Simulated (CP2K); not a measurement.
Runs of CP2K 2026.2 on BiTeBr. It takes space group P3m1 (No. 156, trigonal). The conventional cell has a = 4.310 Å, b = 4.310 Å, c = 6.808 Å, α = 90.00°, β = 90.00°, γ = 120.00°. Around Bi (site symmetry 3m) lie 3 Te at 3.03 Å and 3 Br at 3.11 Å. Around Te (site symmetry 3m) lie 3 Bi at 3.03 Å. Br (site symmetry 3m) is surrounded by 3 Bi at 3.11 Å. The cell is a database's computed one.

```csv
level,potentials or basis,smearing,EPS_DEFAULT,NGRIDS,points a segment of the path (NPOINTS),bands added on the path,CUTOFF of the grids,gap on the mesh (eV),pressure (GPa),largest force (eV/Å)
r2SCAN,"POTENTIAL_UZH Bi GTH-SCAN-q5, Te GTH-SCAN-q6, Br GTH-SCAN-q7; TZVP-MOLOPT-SCAN-GTH basis",fermi-dirac 0.05 eV,1.0E-9,4,6,2,675 Ry,(a),-0.5,0.08
PBEsol,"POTENTIAL_UZH Bi GTH-PBE-q5, Te GTH-PBE-q6, Br GTH-PBE-q7; TZVP-MOLOPT-PBE-GTH basis",fermi-dirac 0.0259 eV,1.0E-9,5,8,6,450 Ry,1.21,0.3,0.35
TB-mBJ,"POTENTIAL_UZH Bi GTH-PBE-q5, Te GTH-PBE-q6, Br GTH-PBE-q7; TZVP-MOLOPT-PBE-GTH basis",fermi-dirac 0.05 eV,1.0E-10,4,10,2,675 Ry,(c),-,-
LDA,"GTH_POTENTIALS Bi GTH-PADE-q5, Te GTH-PADE-q6, Br GTH-PADE-q7; TZVP-MOLOPT-PBE-GTH basis",fermi-dirac 0.05 eV,1.0E-9,4,10,6,450 Ry,1.16,(b),0.10
```

Alike in all rows: task band structure; no spin polarisation; cell as given; k mesh 7 × 7 × 4.

Estimate the missing entries.

(a) 1.50; (b) -2.0; (c) 1.55.

Caveats: spin-orbit coupling is left out, which as a rule narrows the gap of such compounds by several tenths of an eV; the basis of atomic orbitals isn't converged, which shifts pressures, moduli and gaps; the potentials were made for another functional, which shifts forces and pressure (some runs); this functional lacks dispersion, which binds the layers, so the pressure and a relaxed spacing across them are unreliable (some runs); this is a model potential without an energy functional, so only levels have meaning (some runs).

A k mesh can miss the band edges, and the runs leave out spin-orbit coupling on Bi, Br, Te.

Runs at the PBE level aren't shown here.

Wall times with 3 atoms in the input: LDA band structure, 18 s; PBEsol band structure, 20 s; r2SCAN band structure, 87 s; TB-mBJ band structure, 2.3 min. They ran on one thread of Arm Neoverse V1. Launch command: `OMP_NUM_THREADS=1 cp2k.psmp -i bitebr_bands.inp -o bitebr_bands.out`. The times give a sense of scale, and aren't a controlled comparison. The hosts were shared with other jobs, which can slow a run.
